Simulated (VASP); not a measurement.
# Fe (Im-3m) in VASP: single point with HSE06

Aim: the single point of Fe with HSE06.

All numbers are computed with VASP 6.6.1; they aren't measurements. Logs are shortened: lines on timing, memory, paths and dates and some standing lists are left out, and cuts for length are marked.

## 1. The crystal as given

Symmetry: Im-3m, No. 229, cubic system. Conventional cell: a = 2.785 Å, b = 2.785 Å, c = 2.785 Å, α = 90.00°, β = 90.00°, γ = 90.00°. Fe (site symmetry m-3m) has 8 Fe at 2.41 Å as nearest neighbours.

## 2. Single point, HSE06, collinear spin, ferromagnetic start

POSCAR

```
Fe
1.0
   -1.3925200000      1.3925200000      1.3925200000
    1.3925200000     -1.3925200000      1.3925200000
    1.3925200000      1.3925200000     -1.3925200000
Fe
1
Direct
    0.0000000000      0.0000000000      0.0000000000
```

INCAR.step1

```
SYSTEM = Fe
PREC = Accurate
ENCUT = 520
EDIFF = 1E-5
ISMEAR = 0
SIGMA = 0.1
LREAL = .FALSE.
LASPH = .TRUE.
NELM = 150
ALGO = Normal
ISIF = 2
LWAVE = .TRUE.
ISPIN = 2
MAGMOM = 3
LORBIT = 11
LMAXMIX = 4
NBANDS = 14
GGA = PE
```

INCAR.step2

```
SYSTEM = Fe
PREC = Accurate
ENCUT = 520
EDIFF = 1E-6
ISMEAR = 0
SIGMA = 0.1
LREAL = .FALSE.
LASPH = .TRUE.
NELM = 150
ALGO = Normal
ISIF = 2
LWAVE = .FALSE.
LCHARG = .FALSE.
ISPIN = 2
MAGMOM = 3
LORBIT = 11
LMAXMIX = 4
GGA = PE
LHFCALC = .TRUE.
HFSCREEN = 0.2
PRECFOCK = Fast
NBANDS = 14
ISTART = 1
```

KPOINTS

```
regular mesh
0
G
  10 10 10
  0 0 0
```

Potentials or basis: VASP PAW PBE potentials, release 64 (Fe).

Launch:

```console
$ cat potpaw_PBE.64/Fe/POTCAR > POTCAR
$ cp INCAR.step1 INCAR
$ mpirun -np 1 vasp_std > vasp.out
$ cp INCAR.step2 INCAR
$ mpirun -np 1 vasp_std > vasp.out
```

OUTCAR:

```text
SYSTEM = Fe
   PREC = Accurate
   ENCUT = 520
   EDIFF = 1E-6
   ISMEAR = 0
   LREAL = .FALSE.
   LASPH = .TRUE.
   NELM = 150
   ISIF = 2
   ISPIN = 2
   LORBIT = 11
   GGA = PE
   LHFCALC = .TRUE.
   HFSCREEN = 0.2
   PRECFOCK = Fast
   ISTART = 1

 ion  position               nearest neighbor table
   1  0.000  0.000  0.000-

  LATTYP: Found a body centered cubic cell.
 ALAT       =     2.7850400000

  Lattice vectors:

 A1 = (  -1.3925200000,   1.3925200000,   1.3925200000)
 A2 = (   1.3925200000,  -1.3925200000,   1.3925200000)
 A3 = (   1.3925200000,   1.3925200000,  -1.3925200000)

Analysis of symmetry for initial positions (statically):
=====================================================================
 Subroutine PRICEL returns:
 Original cell was already a primitive cell.

 Routine SETGRP: Setting up the symmetry group for a
 body centered cubic supercell.

 Subroutine GETGRP returns: Found 48 space group operations
 (whereof 48 operations were pure point group operations)
 out of a pool of 48 trial point group operations.

The static configuration has the point symmetry O_h .

Analysis of symmetry for dynamics (positions and initial velocities):
=====================================================================
 Subroutine PRICEL returns:
 Original cell was already a primitive cell.

 Routine SETGRP: Setting up the symmetry group for a
 body centered cubic supercell.

 Subroutine GETGRP returns: Found 48 space group operations
 (whereof 48 operations were pure point group operations)
 out of a pool of 48 trial point group operations.

The dynamic configuration has the point symmetry O_h .

Analysis of structural, dynamic, and magnetic symmetry:
=====================================================================
 Subroutine PRICEL returns:
 Original cell was already a primitive cell.

 Routine SETGRP: Setting up the symmetry group for a
 body centered cubic supercell.

 Subroutine GETGRP returns: Found 48 space group operations
 (whereof 48 operations were pure point group operations)
 out of a pool of 48 trial point group operations.

The overall configuration has the point symmetry O_h .

 Subroutine INISYM returns: Found 48 space group operations
 (whereof 48 operations are pure point group operations),
 and found     1 'primitive' translations

----------------------------------------------------------------------------------------

                                     Primitive cell

  volume of cell :      10.8010

  direct lattice vectors                    reciprocal lattice vectors
    -1.392520000  1.392520000  1.392520000     0.000000000  0.359061270  0.359061270
     1.392520000 -1.392520000  1.392520000     0.359061270  0.000000000  0.359061270
     1.392520000  1.392520000 -1.392520000     0.359061270  0.359061270  0.000000000

  length of vectors
     2.411915391  2.411915391  2.411915391     0.507789318  0.507789318  0.507789318

  position of ions in fractional coordinates (direct lattice)
     0.000000000  0.000000000  0.000000000

  ion indices of the primitive-cell ions
   primitive index   ion index
                 1           1

----------------------------------------------------------------------------------------

 KPOINTS: regular mesh

Automatic generation of k-mesh.
 Grid dimensions read from file:
 generate k-points for:   10   10   10

 Generating k-lattice:

  Cartesian coordinates                     Fractional coordinates (reciprocal lattice)
     0.000000000  0.035906127  0.035906127     0.100000000  0.000000000  0.000000000
     0.035906127  0.000000000  0.035906127     0.000000000  0.100000000  0.000000000
     0.035906127  0.035906127  0.000000000     0.000000000  0.000000000  0.100000000

  Length of vectors
     0.050778932  0.050778932  0.050778932

  Shift w.r.t. Gamma in fractional coordinates (k-lattice)
     0.000000000  0.000000000  0.000000000

 Subroutine IBZKPT returns following result:
 ===========================================

 Found     47 irreducible k-points:

 Following reciprocal coordinates:
            Coordinates               Weight
[... 35 lines left out ...]
   ISTART =      1    job   : 0-new  1-cont  2-samecut
   ICHARG =      0    charge: 1-file 2-atom 10-const
   ISPIN  =      2    spin polarized calculation?
   LNONCOLLINEAR =      F non collinear calculations
   LSORBIT =      F    spin-orbit coupling
   LASPH  =      T    aspherical Exc in radial PAW
   ENCUT  =  520.0 eV  38.22 Ry    6.18 a.u.   4.48  4.48  4.48*2*pi/ulx,y,z
   NELM   =    150;   NELMIN=  2; NELMDL=  0     # of ELM steps
   EDIFF  = 0.1E-05   stopping-criterion for ELM
   LREAL  =      F    real-space projection
   EDIFFG = 0.1E-04   stopping-criterion for IOM
   NSW    =      0    number of steps for IOM
   IBRION =     -1    ionic relax: 0-MD 1-quasi-New 2-CG
   NFREE  =      0    steps in history (QN), initial steepest desc. (CG)
   ISIF   =      2    stress and relaxation
   ISYM   =      3    0-nonsym 1-usesym 2-fastsym
   POTIM  = 0.5000    time-step for ionic-motion
   TEBEG  =    0.0;   TEEND  =   0.0 temperature during run
   PSTRESS=    0.0 pullay stress
   NELECT =       8.0000    total number of electrons
   NUPDOWN=      -1.0000    fix difference up-down
   EMIN   =  10.00;   EMAX   =-10.00  energy-range for DOS
   EFERMI =   0.00;   METHOD = LEGACY
   ISMEAR =     0;   SIGMA  =   0.10  broadening in eV -4-tet -1-fermi 0-gaus
   EFERMI_NEDOS =   21; number of points for ismear=-14 and -15
   IALGO  =     38    algorithm
   IMIX   =      1    mixing-type and parameters
     AMIX     =   0.40;   BMIX     =  1.00
     AMIX_MAG =   1.60;   BMIX_MAG =  1.00
  volume/ion in A,a.u.               =      10.80        72.89
  Fermi-wavevector in a.u.,A,eV,Ry     =   1.481210  2.799082 29.850964  2.193984
  Thomas-Fermi vector in A             =   2.595149
   LORBIT       =     11    0 simple, 1 ext, 2 COOP (PROOUT), +10 PAW based schemes
   GGA     = PE    functional components
   LHFCALC =     T    Hartree Fock is set to
   PRECFOCK=fast      Normal, Fast or Accurate (Low or Medium for compatibility)
   ENCUT4O =  -1.0   cutoff for four orbital integrals eV
   NKREDX  =     1    reduce k-point grid by
   NKREDY  =     1    reduce k-point grid by
   NKREDZ  =     1    reduce k-point grid by
   AEXX    =    0.2500 exact exchange contribution
   HFSCREEN=    0.2000 screening length (either q_TF or 0.3 A-1)
   HFSCREENC=   0.2000 screening length for correlation (either q_TF or 0.3 A-1)
   ENCUTFOCK=  -1.0 apply spherical cutoff to Coloumb kernel
   IVDW    =     0    specifies the selected vdW correction
   LEPSILON=     F    determine dielectric tensor
   LRPA    =     F    only Hartree local field effects (RPA)
 spin polarized calculation
 Gauss-broadening in eV      SIGMA  =   0.10
  energy-cutoff  :      520.00
  volume of cell :       10.80
 maximum number of plane-waves:       321
 NGX is ok and might be reduce to    18
  NGX = 12; NGY = 12; NGZ = 12

 number of electron       8.0000003 magnetization       2.8094785

 Free energy of the ion-electron system (eV)
  ---------------------------------------------------
  ext. energy  EPLUGINS =         0.00000000
  ---------------------------------------------------
  free energy    TOTEN  =       -11.46105459 eV

  energy without entropy =      -11.46005514  energy(sigma->0) =      -11.46055487

 E-fermi :   6.4474     XC(G=0): -10.8666

 val. band max:        6.4141946142   @ k =   0.2000   0.0000   0.0000
 cond. band min:       6.4866859577   @ k =  -0.4000  -0.4000   0.2000
 fundamental gap:      0.0724913435
 Fermi energy:         6.4474004367

 spin component 1

 k-point     1 :       0.0000    0.0000    0.0000
  band No.  band energies     occupation
      1      -3.4996      1.00000
      2       1.3343      1.00000
      3       1.3343      1.00000
      4       1.3343      1.00000
      5       2.7567      1.00000
      6       2.7567      1.00000
      7      33.2296      0.00000
      8      33.2296      0.00000
      9      33.2296      0.00000
     10      38.8217      0.00000
     11      38.8217      0.00000
     12      41.3643      0.00000
     13      41.3643      0.00000
     14      41.3643      0.00000
[... 379 lines left out ...]
      3       1.5957      1.00000
      4       2.4624      1.00000
      5       3.1603      1.00000
      6       3.9270      1.00000
      7      21.5943      0.00000
      8      27.8010      0.00000
      9      28.3892      0.00000
     10      35.1225      0.00000
     11      35.6987      0.00000
     12      38.7327      0.00000
     13      48.2739      0.00000
     14      48.3519      0.00000

 [... further k-points ...]

 spin component 2

 k-point     1 :       0.0000    0.0000    0.0000
  band No.  band energies     occupation
      1      -3.9169      1.00000
      2       7.3457      0.00000
      3       7.3457      0.00000
      4       7.3457      0.00000
      5      10.2254      0.00000
      6      10.2255      0.00000
      7      32.5453      0.00000
      8      32.5453      0.00000
      9      32.5453      0.00000
     10      38.9472      0.00000
     11      38.9472      0.00000
     12      42.7476      0.00000
     13      42.7476      0.00000
     14      42.7476      0.00000
[... 379 lines left out ...]
      3       6.0393      1.00000
      4       9.0313      0.00000
      5       9.5876      0.00000
      6      10.7192      0.00000
      7      23.0633      0.00000
      8      27.9034      0.00000
      9      29.4347      0.00000
     10      35.5548      0.00000
     11      36.4435      0.00000
     12      39.1418      0.00000
     13      48.4067      0.00000
     14      48.8262      0.00000

 [... further k-points ...]

------------------------ aborting loop because EDIFF is reached ----------------------------------------

  FORCE on cell =-STRESS in cart. coord.  units (eV):
  Direction    XX          YY          ZZ          XY          YZ          ZX
  --------------------------------------------------------------------------------------
  -------------------------------------------------------------------------------------
  Total        2.0264114      2.0264114      2.0264114      0.0000000      0.0000000     -0.0000000
  in kB      300.5895626    300.5895626    300.5895626      0.0000000      0.0000000     -0.0000000
  external PRESSURE =     300.5895626 kB  Pullay stress =       0.0000000 kB

 VOLUME and BASIS-vectors are now :
 -----------------------------------------------------------------------------
  energy-cutoff  :      520.00
  volume of cell :       10.80
      direct lattice vectors                 reciprocal lattice vectors
    -1.392520000  1.392520000  1.392520000     0.000000000  0.359061270  0.359061270
     1.392520000 -1.392520000  1.392520000     0.359061270  0.000000000  0.359061270
     1.392520000  1.392520000 -1.392520000     0.359061270  0.359061270  0.000000000

 POSITION                                       TOTAL-FORCE (eV/Angst)
 -----------------------------------------------------------------------------------
      0.00000      0.00000      0.00000         0.000000     -0.000000     -0.000000
 -----------------------------------------------------------------------------------
    total drift:                                0.000007      0.000028      0.000029

  FREE ENERGIE OF THE ION-ELECTRON SYSTEM (eV)
  ---------------------------------------------------
  free  energy   TOTEN  =       -11.4610545908 eV

  energy  without entropy=      -11.4600551400  energy(sigma->0) =      -11.46055487

 total charge

# of ion       s       p       d       tot
------------------------------------------
    1        0.534   0.635   6.246   7.415

 magnetization (x)

# of ion       s       p       d       tot
------------------------------------------
    1       -0.031  -0.157   3.011   2.823
```

It took 42 min on 1 thread of Intel Xeon 6975P-C (Granite Rapids), shared host; peak memory 0.25 GiB.

Results:

```
Free energy                                           : -11.4611 eV
Pressure                                              : 30.1 GPa
Band gap on the k mesh                                : none (metal or under the smearing width)
Net moment                                            : 2.81 μB per cell
Site moments                                          : Fe +2.82 μB
Valence electrons inside the program's atomic spheres : Fe 7.42
```

Caveat: the pressure on the cell as given is tens of GPa; the PAW data sets were made with another functional, which shifts forces and pressure a little.
